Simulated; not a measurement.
A plane-wave DFT run (scalar-relativistic PAW potentials unless the input names others): input and command.

```yaml
crystal:
  lattice:
    - [3.3086866844, -3.3086866844, 0.0]
    - [3.3086866844, 0.0, -3.3086866844]
    - [7.1686005704, 6.341759768, 6.341759768]
  atoms:
    - { symbol: Cd, position: [0.65625139, 0.65625139, 0.1250333333] }
    - { symbol: Cd, position: [-0.06594861, -0.06594861, 0.7917] }
    - { symbol: Cd, position: [0.29515139, 0.29515139, 0.4583666667] }
    - { symbol: Te, position: [0.59377639, 0.59377639, 0.8750333333] }
    - { symbol: Te, position: [0.95487639, 0.95487639, 0.5417] }
    - { symbol: Te, position: [0.31597639, 0.31597639, 0.2083666667] }
basis:
  ecutwfc: "80 eV"
kpoints:
  mp_grid: { grid: [8, 8, 3] }
hamiltonian:
  xc: pbe
scf:
  occupations: { method: gaussian, width: 0.05 }
  max_iter: 100
output:
  forces: true
  eigenvalues: true
  stress: true
```

```bash
dft run input.yaml --threads 2 --pin off --max-ram 5120MiB --backend cpu --events-out ev --progress --plain --runs-dir out
```

Abridged log:
```
Basis set: ecut = 80 eV, 355 PW (Γ), exchange–correlation on 30×30×72 points (8 copies of the dense FFT grid, shifted against one another)
Bands: 65, of which v1, the nominal top of the filled ones, is band 54 counted from 1 (53 counted from 0)
Symmetry: 2 space group operations
k-points: 57 of 192 (time reversal used)
SCF iter   1: F=—  HF=-43915.227631 eV  |F-HF|=—  |Δ(HF+E_count)|=         —  Δρ=1.17e0  dr2=2.64e3  ethr=1.77e-3  ⟨swp⟩=7.1  Hψ=14517  notcnv=0  defer=14
SCF iter   2: F=—  HF=-42384.576584 eV  |F-HF|=—  |Δ(HF+E_count)|=    1.53e3  Δρ=2.64e-1  dr2=2.00e2  ethr=1.77e-3  ⟨swp⟩=7.1  Hψ=17013  notcnv=0  defer=271
SCF iter   3: F=—  HF=-42277.199163 eV  |F-HF|=—  |Δ(HF+E_count)|=    1.07e2  Δρ=5.80e-2  dr2=6.09e0  ethr=1.77e-3  ⟨swp⟩=6.5  Hψ=10588  notcnv=0  defer=208
automatic band count: iteration 3 solves 64 bands in place of 65: the levels show a gap, and the empty bands left out lie too high to hold charge; the band table lists the bands solved (type scf.n_extra_bands for more)
SCF iter   4: F=—  HF=-42278.768486 eV  |F-HF|=—  |Δ(HF+E_count)|=    1.57e0  Δρ=3.35e-2  dr2=1.26e1  ethr=1.77e-3  ⟨swp⟩=5.3  Hψ=9502  notcnv=0  defer=218
automatic band count: iteration 4 solves 65 bands in place of 64: the levels no longer show a gap clear of their residuals, so the SCF keeps every band
SCF iter   5: F=—  HF=-42277.919926 eV  |F-HF|=—  |Δ(HF+E_count)|=   8.49e-1  Δρ=2.13e-2  dr2=4.02e0  ethr=1.77e-3  ⟨swp⟩=2.0  Hψ=6627  notcnv=0  defer=286
SCF iter   6: F=—  HF=-42277.751234 eV  |F-HF|=—  |Δ(HF+E_count)|=   1.69e-1  Δρ=1.13e-2  dr2=1.29e0  ethr=1.77e-3  ⟨swp⟩=2.0  Hψ=4549  notcnv=0  defer=275
SCF iter   7: F=—  HF=-42277.642245 eV  |F-HF|=—  |Δ(HF+E_count)|=   1.09e-1  Δρ=4.03e-3  dr2=9.32e-2  ethr=1.20e-3  ⟨swp⟩=2.0  Hψ=3733  notcnv=0  defer=275
SCF iter   8: F=—  HF=-42277.628055 eV  |F-HF|=—  |Δ(HF+E_count)|=   1.42e-2  Δρ=1.54e-3  dr2=8.35e-3  ethr=8.63e-5  ⟨swp⟩=1.3  Hψ=4266  notcnv=0  defer=275
SCF iter   9: F=—  HF=-42277.626146 eV  |F-HF|=—  |Δ(HF+E_count)|=   1.91e-3  Δρ=3.98e-4  dr2=6.38e-4  ethr=7.73e-6  ⟨swp⟩=2.3  Hψ=4779  notcnv=0  defer=275
SCF iter  10: F=—  HF=-42277.625986 eV  |F-HF|=—  |Δ(HF+E_count)|=   1.59e-4  Δρ=6.43e-5  dr2=1.35e-5  ethr=5.91e-7  ⟨swp⟩=2.0  Hψ=4139  notcnv=0  defer=275
SCF iter  11: F=—  HF=-42277.712947 eV  |F-HF|=—  |Δ(HF+E_count)|=   8.70e-2  Δρ=1.61e-4  dr2=6.29e-5  ethr=1.25e-8  ⟨swp⟩=3.0  Hψ=8193  notcnv=0  defer=275
SCF iter  12: F=—  HF=-42277.712939 eV  |F-HF|=—  |Δ(HF+E_count)|=   7.84e-6  Δρ=1.12e-4  dr2=2.41e-5  ethr=1.25e-8  ⟨swp⟩=2.2  Hψ=4814  notcnv=0  defer=275
SCF iter  13: F=—  HF=-42277.712938 eV  |F-HF|=—  |Δ(HF+E_count)|=   8.65e-7  Δρ=6.64e-5  dr2=1.39e-5  ethr=1.25e-8  ⟨swp⟩=1.0  Hψ=3433  notcnv=0  defer=275
SCF iter  14: F=—  HF=-42277.712935 eV  |F-HF|=—  |Δ(HF+E_count)|=   2.51e-6  Δρ=1.25e-5  dr2=3.15e-7  ethr=1.25e-8  ⟨swp⟩=2.1  Hψ=4833  notcnv=0  defer=275
SCF iter  15: F=-42277.712935 eV  HF=-42277.712935 eV  |F-HF|=5.18e-8  |Δ(HF+E_count)|=   3.93e-8  Δρ=2.23e-6  dr2=5.31e-8  ethr=9.26e-11  ⟨swp⟩=7.6  Hψ=11816  notcnv=0
SCF 1 converged in 15 iterations: F = -42277.712935 eV  dr2 = 5.31e-8
SCF converged after 15 iterations
Free energy (F): -42277.712935 eV
Harris-Foulkes:  -42277.712935 eV  (|F-HF|=5.18e-8)
Internal energy: -42277.711724 eV  (E = F + TS)
E sigma→0 (E₀):  -42277.712330 eV
Entropy (-TS):   -0.001211 eV (-0.202 meV/atom)
Fermi energy:    2.595587 eV
--- Forces (eV/Å), atoms counted from 1 ---
  atom   1  Cd     0.38229986     0.94770138     0.94770138
  atom   2  Cd     0.08024057     0.35751126     0.35751126
  atom   3  Cd     0.03955526     0.01095088     0.01095088
  atom   4  Te    -1.32103499    -2.08522585    -2.08522585
  atom   5  Te    -0.05609410    -0.04435489    -0.04435489
  atom   6  Te     0.82880145     0.76540718     0.76540718
--- Stress (GPa, compression-positive) ---
      -90.868957       5.953292       5.953292
        5.953292     -91.460302       2.456815
        5.953292       2.456815     -91.460302
  P = ⅓ Tr σ = -91.2632 GPa (-912.632 kbar)
```

Question: What should be changed?

Answer: The fault is a cutoff far too low (basis.ecutwfc: 420 → "80 eV", the first being the value of the sound run). Setting it back cures it. The log, from which this was withheld above, says: «Warning: basis.ecutwfc = 80 eV is below the records' recommended 420 eV, and the density's cutoff is lower with it unless basis.ecutrho_ratio is high enough to keep the records' density cutoff: compare with a run at a higher cutoff» The run converged all the same, with an energy at zero smearing 571.4 eV/atom above the reference's, pressure -91.26 GPa, largest force 3.231 eV/Å, no gap on the mesh, so convergence alone doesn't show that an input is right. A reference run from the same start on usual settings converged with pressure -0.11 GPa, largest force 0.312 eV/Å, gap on the mesh 0.44 eV.

The run took 16 s on 2 threads of AMD EPYC 7R43 64-Core Processor (Zen 3), with other jobs on the host, peak memory 0.4 GiB.